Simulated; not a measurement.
## ScB2: enthalpy against pressure

ScB2, P6/mmm, a = 3.143 Å, c = 3.525 Å. The structure is a COD entry; whether it is the stable form wasn't checked. The program: r2SCAN, PAW, 500 eV, Γ-centred 18×18×12 mesh on 3 atoms, Gaussian smearing 0.10 eV; no spin polarisation. Cell and atoms are relaxed at each pressure, and no other structure is tried, so the rows at high pressure may lie past a change of phase. y is the enthalpy over the state at zero pressure; there V0 = 10.049 Å³/atom. The pressures are the targets, met within 0.07 GPa.

| P (GPa) | y (eV/atom) |
| --- | --- |
| -2.0 | -0.1261 |
| 0.0 | 0.0000 |
| 2.0 | 0.1248 |
| 5.0 | ? |
| 10.0 | 0.6124 |
| 20.0 | 1.1988 |
| 40.0 | 2.3099 |

Task: Fit y = c1 P + c2 P² + c3 P³ to the other rows, say what c1 and c2 mean, and predict the missing value.

Result: Least squares on the rows shown. y = 0.062695 P − 0.00015198 P² + 7.0702×10⁻⁷ P³. Since dH/dP = V, c1 is V0: 0.062695 eV/GPa × 160.2 = 10.044 Å³ against 10.049; c2 = −V0/(2B0) gives B0 = 206 GPa, where a Birch–Murnaghan fit to the volumes of the same runs (not shown) gives 195 GPa: a cubic over this range folds the higher terms into c2. At P = 5.0 the fit asked for gives 0.3098 eV/atom. The run gave 0.3098 eV/atom, the same to the digits shown.

Time and hardware: 7 of the runs behind this (inputs of 3 atoms) took 41 to 54 s of wall time each (median 42 s), on one thread of Arm Neoverse V1 or Arm Neoverse V2. For example: r2SCAN cell relaxation, 47 s. The hosts were shared, so the times are rough. The program was a development build.
